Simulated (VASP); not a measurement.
Runs of VASP 6.6.1 on Na3BrO. Symmetry: Pm-3m, No. 221, cubic system. Conventional cell: a = 4.533 Å, b = 4.533 Å, c = 4.533 Å, α = 90.00°, β = 90.00°, γ = 90.00°. Around Na (site symmetry 4/mmm) lie 2 O at 2.27 Å. Around Br (site symmetry m-3m) lie 12 Na at 3.21 Å. O (site symmetry m-3m) has 6 Na at 2.27 Å as nearest neighbours. The cell comes from a database or a generator and needn't be the stable form of this composition.

| task | cell | k mesh | cutoff (eV) | smearing | gap on the mesh (eV) | pressure (GPa) |
| --- | --- | --- | --- | --- | --- | --- |
| relaxation of cell and atoms | relaxed | 6 × 6 × 6 | 600 | gaussian 0.02 eV | 1.86 | 0.0 |
| single point | Pm-3m, 18.37 Å³/atom | 6 × 6 × 6 | 520 | gaussian 0.02 eV | 2.05 | (b) |
| single point | Pm-3m, 18.63 Å³/atom | 4 × 4 × 4 | 520 | gaussian 0.1 eV | 2.01 | 1.8 |
| single point | Pm-3m, 19.55 Å³/atom | 6 × 6 × 6 | 520 | gaussian 0.02 eV | (a) | 0.1 |

Alike in all rows: level PBE; potentials or basis VASP PAW PBE potentials, release 64 (Na_pv, Br, O); no spin polarisation.

Problem. Fill in the values left out.

Solution. (a) 1.87; (b) 2.3.

A k mesh can miss the band edges, and the runs leave out spin-orbit coupling on Br.

Wall time of the runs with 5 atoms in the input: PBE single point (3 runs), 12 to 19 s each; PBE cell relaxation, 38 s. They ran on one MPI rank of Intel Xeon 6975P-C (Granite Rapids). Launch command: `mpirun -np 1 vasp_std > vasp.out`. Each time covers all that its run computed. The hosts were shared, so the times are rough.
